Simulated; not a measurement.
Bulk crystal (TiCl3) after relaxation:

```cif
data_structure
_symmetry_space_group_name_H-M 'P6_3/mcm'
_symmetry_Int_Tables_number 193
_cell_length_a 6.2111
_cell_length_b 6.2111
_cell_length_c 5.6513
_cell_angle_alpha 90.000
_cell_angle_beta 90.000
_cell_angle_gamma 120.000
_cell_volume 188.80
loop_
_atom_site_label
_atom_site_type_symbol
_atom_site_symmetry_multiplicity
_atom_site_Wyckoff_symbol
_atom_site_fract_x
_atom_site_fract_y
_atom_site_fract_z
_atom_site_occupancy
Ti1 Ti 2 b 0.00000 0.00000 0.00000 1
Cl1 Cl 6 g 0.31275 0.00000 0.25000 1
```

Miller indices refer to the conventional cell of P6_3/mcm (No. 193), a = 6.211 Å, b = 6.211 Å, c = 5.651 Å, α = 90.00°, β = 90.00°, γ = 120.00°.

Consider the (001) slab of 7 planes, 8.5 Å thick with 15 Å of vacuum as cut; outer planes Cl (top) and Cl (bottom), all atoms relaxed.

Method: DFT PBE+D3(BJ), scalar-relativistic, plane waves, PAW. Settings: cutoff 420 eV, Γ-centred mesh 6×6×1 on the computed 15-atom cell, Gaussian smearing of 0.10 eV; collinear spin. A dipole correction removes the field between periodic images along c.

The slab isn't stoichiometric (TiCl4), so its surface energy depends on the chemical potentials and isn't given.

(1) The top two planes lie 1.413 Å apart in the bulk. How does relaxation change this?

Results:

(1) The spacing becomes 0.966 Å (-31.6 %).

Wall-clock times, where recorded: PBE+D3(BJ) cell relaxation (8 atoms), 2.1 min; PBE+D3(BJ) single point (2 runs, 8 to 15 atoms), 13 s to 7.2 min each; PBE+D3(BJ) relaxation (15 atoms), 5.8 min. They ran on 2 threads of various AMD EPYC, Arm Neoverse and Intel Xeon processors. The times give a sense of scale, and aren't a controlled comparison. The hosts were shared, so the times are rough. The program was a development build.
